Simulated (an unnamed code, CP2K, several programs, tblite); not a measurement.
Energy against volume for CdIn2Se4 (I-4) from a database structure, at fixed shape and fractional coordinates, computed by several methods (PBE and r2SCAN, where shown, with plane waves in the unnamed code); the cell shown is that of r2SCAN. With free coordinates or axes held, a curve is too stiff, and on another method's shape its minimum isn't the method's own volume. Space group I-4 (No. 82), tetragonal; a = 5.941 Å, c = 11.659 Å in the conventional setting, 29.40 Å³ an atom. Around Cd lie 4 Se at 2.67 Å; around In lie 4 Se at 2.61 Å; around Se lie 2 In at 2.61 Å and 1 Cd at 2.67 Å. Calculated for a static, non-magnetic cell. Energies count from each curve's lowest point; fits are third-order Birch-Murnaghan.

```cif
data_structure
_symmetry_space_group_name_H-M 'I-4'
_symmetry_Int_Tables_number 82
_cell_length_a 5.9413
_cell_length_b 5.9413
_cell_length_c 11.6586
_cell_angle_alpha 90.000
_cell_angle_beta 90.000
_cell_angle_gamma 90.000
_cell_volume 411.54
loop_
_atom_site_label
_atom_site_type_symbol
_atom_site_symmetry_multiplicity
_atom_site_Wyckoff_symbol
_atom_site_fract_x
_atom_site_fract_y
_atom_site_fract_z
_atom_site_occupancy
Cd1 Cd 2 a 0.00000 0.00000 0.00000 1
In1 In 2 b 0.50000 0.50000 0.00000 1
In2 In 2 d 0.50000 0.00000 0.25000 1
Se1 Se 8 g 0.23719 0.72840 0.13597 1
```

PBE, on the shape of its own relaxed cell:
```tsv
V (Å³/atom)	E (meV/atom)
28.550	17.58
29.461	4.14
30.372	0.00
31.283	3.69
32.194	13.98
```
V₀ = 30.37 Å³ an atom and B₀ = 46 GPa.

GFN2-xTB (tblite), on the shape of the cell shown, as a cluster of 56 atoms at the zone centre:
```csv
V (Å³/atom),E (meV/atom)
25.868,57.27
27.632,10.83
29.395,0.00
31.159,13.46
32.923,43.52
```
V₀ = 29.19 Å³ an atom and B₀ = 38 GPa.

**Question.** PBE/DZVP (CP2K), on the shape of the cell shown, gives
```
V (Å³/atom)  E (meV/atom)
     25.868        151.66
     27.632         54.07
     29.395          8.33
     31.159          0.00
     32.923         18.58
```
What equilibrium volume and bulk modulus follow?

**Answer.** V₀ = 30.74 Å³ an atom and B₀ = 46 GPa.

light PBE (260 eV, its own mesh), on the shape of the cell shown:
```
V (Å³/atom)  E (meV/atom)
     27.044         67.14
     28.220         22.52
     29.395          0.00
     30.571          9.03
     31.747          4.24
     32.923         31.11
```
The points scatter about a smooth fit, as a low cutoff and a light mesh can make them, so no fit is quoted.

PBE/SZV (CP2K), on the shape of the cell shown:

| V (Å³/atom) | E (meV/atom) |
| --- | --- |
| 25.868 | 298.82 |
| 27.632 | 147.54 |
| 29.395 | 57.53 |
| 31.159 | 12.34 |
| 32.923 | 0.00 |

The lowest point is an end point, so the minimum isn't bracketed.

Wall-clock times, where recorded: PBE single point in the unnamed code (11 runs, 7 atoms), 1.1 to 23 s each on 2 threads. They ran on Arm Neoverse V2. Each time covers all that its run computed. The hosts were shared, so the times are rough. The unnamed code was a development build.
